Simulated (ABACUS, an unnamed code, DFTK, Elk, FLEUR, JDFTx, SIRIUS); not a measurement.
**In2Au: programs and potentials compared**

```xyz
3
Lattice="0.0000 3.2510 3.2510 3.2510 0.0000 3.2510 3.2510 3.2510 0.0000" Properties=species:S:1:pos:R:3 pbc="T T T"
Au    0.0000    0.0000    0.0000
In    4.8765    4.8765    4.8765
In    1.6255    1.6255    1.6255
```

Alike in all runs: task equation of state; functional PBEsol; k mesh 7 × 7 × 7; occupations fermi-dirac, width 0.05 eV; no spin polarisation; no spin-orbit coupling.

```tsv
program and potentials	plane-wave cutoff (eV)	notes	equilibrium volume (Å³/atom)	bulk modulus (GPa)
Elk, all-electron APW+lo, large basis	-	-	23.43	61.6
JDFTx, PseudoDojo-SR-PBEsol-0.4.1-standard with smoothed tails	1034	-	23.49	61.3
ABACUS, PseudoDojo NC SR 0.4.1 PBEsol standard, plane waves	1034	-	23.49	61.3
SIRIUS, PseudoDojo 0.4.1 PBEsol standard (scalar relativistic)	1054	-	23.49	61.3
unnamed code, all-electron LAPW, scalar-relativistic	-	-	?	?
SIRIUS, all-electron FP-LAPW, apw+lo standard	-	-	23.43	60.1
DFTK, PseudoDojo SR PBEsol 0.4.1 standard (PBEsol)	1034	-	23.49	61.3
FLEUR, all-electron, FLAPW	-	-	23.45	61.1
```

Problem. Estimate from the other rows what the run with the unnamed code, all-electron LAPW, scalar-relativistic gave.

Solution. Equilibrium volume 23.44 Å³/atom; bulk modulus 61.3 GPa. The other rows, which needn't bracket it: equilibrium volume 23.43 to 23.49; bulk modulus 60.1 to 61.6.

Cost: PBEsol equation of state in the unnamed code, 74 s on 2 threads. The hosts were shared with other jobs. The unnamed code was a development build.
